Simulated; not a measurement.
**BaGaSnH, one cell by several methods**

```
CELL_PARAMETERS angstrom
4.59140 0.00000 0.00000
-2.29570 3.97627 0.00000
0.00000 0.00000 5.42570
ATOMIC_POSITIONS crystal
Ba 0.33333 0.66667 0.00000
Ga 0.00000 0.00000 0.58770
Sn 0.66667 0.33333 0.45940
H 0.00000 0.00000 0.90920
```

Atom numbers follow the list: Ba1, Ga2, Sn3, H4.

The geometry is COD entry 4124025, unchecked; take it as a test cell.

No spin–orbit coupling, which matters for the heavy atoms here.

Levels of theory: DFT, LDA, PAW with the program's default frozen-core files, scalar-relativistic; DFT, LDA, all-electron PAW with datasets made for the crystal, scalar-relativistic; DFT, LDA, all-electron LAPW, scalar-relativistic.

For PAW: a Γ-centred 6×6×5 k mesh, Fermi–Dirac smearing of 0.02 eV, cutoff 420 eV, no spin polarisation; the PAW files were made with PBE, and the program remakes their frozen cores for this functional. The crystal-made all-electron datasets (AE datasets) take a cutoff of 360 eV at this cell. LAPW targets a basis error of 0.5 meV/atom. The runs share mesh, smearing and spin set-up. Plane-wave (PAW) pressures include the program's estimate of the Pulay term.

Stress and pressure are positive in compression.

No spin–orbit coupling: at heavy atoms the gradients can be off by tens of per cent for that reason.


Levels count from the Fermi level.

```
                                               quantity     PAW  AE datasets    LAPW
                                         pressure (GPa)   -3.73        -3.72   -3.72
                                        stress xx (GPa)   -3.76        -3.75   -3.75
                                        stress zz (GPa)   -3.66        -3.65   -3.65
                                 force on Ba1, z (eV/Å)  -0.037       -0.038  -0.038
                                 force on Ga2, z (eV/Å)   0.038        0.037   0.037
                                 force on Sn3, z (eV/Å)   0.052        0.052   0.052
                                  force on H4, z (eV/Å)  -0.053       -0.051  -0.052
                         highest filled level at M (eV)  -0.913       -0.914  -0.914
                           lowest empty level at M (eV)   0.436        0.437   0.437
                         highest filled level at K (eV)  -0.986       -0.987  -0.986
                           lowest empty level at K (eV)   0.609        0.609   0.609
                         highest filled level at Γ (eV)  -0.603       -0.602  -0.602
                           lowest empty level at Γ (eV)   0.390        0.390   0.390
largest principal field gradient Vzz at Ba1 (10²¹ V/m²)    5.19         5.26       –
largest principal field gradient Vzz at Ga2 (10²¹ V/m²)    2.25         2.26       –
largest principal field gradient Vzz at Sn3 (10²¹ V/m²)  -12.82       -12.79       –
```

PAW's pressure differs from the LAPW value by about 0.01 GPa or less. Datasets made for the crystal and LAPW share parts of one code, so their agreement isn't an independent check.

Cost: 3 timed runs behind this (inputs of 4 atoms) took 51 s to 4.1 min of wall time each, on one thread of Arm Neoverse V2. Launch command: `dft run input.yaml --threads 1 --pin off --max-ram 4096MiB --backend cpu --events-out ev --progress --plain --runs-dir out`. The hosts were shared with other jobs. The program was a development build.
